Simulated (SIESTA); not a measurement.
In2Au under changes of volume

One of the cells (23.365 Å³/atom); the others are scaled copies at fixed shape and fractional positions:

```
Au In
1.0
     0.00000    3.27253    3.27253
     3.27253    0.00000    3.27253
     3.27253    3.27253    0.00000
Au In
1 2
Direct
  0.00000 0.00000 0.00000
  0.75000 0.75000 0.75000
  0.25000 0.25000 0.25000
```

* Program: SIESTA 5.4.2
* Functional: PBEsol
* Potentials or basis: PseudoDojo 0.4 standard (PBEsol files)
* Basis: DZP (energy shift 0.003 Ry; two zetas on semicore shells)
* Grid cutoff: 800 Ry
* Energy shift: 0.003 Ry
* k mesh: 7 × 7 × 7
* Occupations: fermi-dirac, width 0.05 eV
* Spin: no spin polarisation

```tsv
volume (Å³/atom)	energy over the lowest point (meV/atom)	pressure (GPa)
21.532	?	?
21.990	29.70	5.9
22.448	15.69	4.1
23.365	1.90	1.2
23.823	0.00	0.0
24.281	1.35	-1.1
```

Problem. What does the run at 21.532 Å³/atom give?

Solution. Energy over the lowest point 49.55 meV/atom; pressure 8.1 GPa.

Worked out: A Birch-Murnaghan fit of order 3 (a polynomial in V^(-2/3)) to the other rows has its minimum at 23.84 Å³/atom with B0 = V·E''(V) = 49 GPa (rough, since the energies scatter). It gives 49.44 meV/atom at 21.532 Å³/atom, against the run's 49.55, and -dE/dV = 8.1 GPa, against 8.1.

Energies are extrapolated to zero smearing.

Caveats: short orbitals over semicore shells can move pressures by several GPa; the basis of atomic orbitals isn't converged, which shifts pressures, moduli and gaps.

Cost: 6 timed runs behind this (PBEsol single point; inputs of 3 atoms) took 2.2 to 2.8 min of wall time each (median 2.5 min), on one thread of Arm Neoverse V1. Launch command of the longest: `siesta In2Au.fdf > In2Au.out 2>&1`. The hosts were shared, so the times are rough.
